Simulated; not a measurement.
Crystal: NbRu3.

```
Ru Nb
1.0
     2.77506    0.00000    0.00000
    -1.38753    2.40327    0.00000
     0.00000    0.00000    9.01327
Ru Nb
3 1
Direct
  0.33333 0.66667 0.23509
  0.33333 0.66667 0.76491
  0.00000 0.00000 0.00000
  0.00000 0.00000 0.50000
```

The cell comes from a database or a generator and needn't be the stable form of this composition.

Base run:

```yaml
Program: an electronic-structure code
Functional: PBEsol
Potentials_or_basis: all-electron LAPW, scalar-relativistic
Cutoff: 260 eV
Density_cutoff: 1039 eV
Basis_error_allowed: 0.002 eV/atom
k_mesh: 11 × 11 × 3
Occupations: fermi-dirac, width 0.05 eV
Spin: no spin polarisation
```

Its results: pressure -12.3 GPa; largest force 0.281 eV/Å.

Task: After a change of settings the same cell gave: pressure -17.3 GPa; largest force 0.348 eV/Å. Which change was it?
A. k mesh from 11 × 11 × 3 to 8 × 8 × 2
B. functional from PBEsol to LDA
C. functional from PBEsol to r2SCAN
D. basis error allowed from 0.002 eV/atom to 0.001 eV/atom

Result: B.

LDA binds more tightly than PBEsol, so the same cell stands under less pressure.

Not every run made on this cell is shown here.

Wall-clock times with 4 atoms in the input: PBEsol band structure (2 runs), 46 to 52 s each; LDA band structure, 52 s; r2SCAN band structure, 60 s; PBEsol single point, 63 s. They ran on 2 threads of Arm Neoverse V1 or Arm Neoverse V2. Each time covers all that its run computed. The hosts were shared, so the times are rough. The program was a development build.
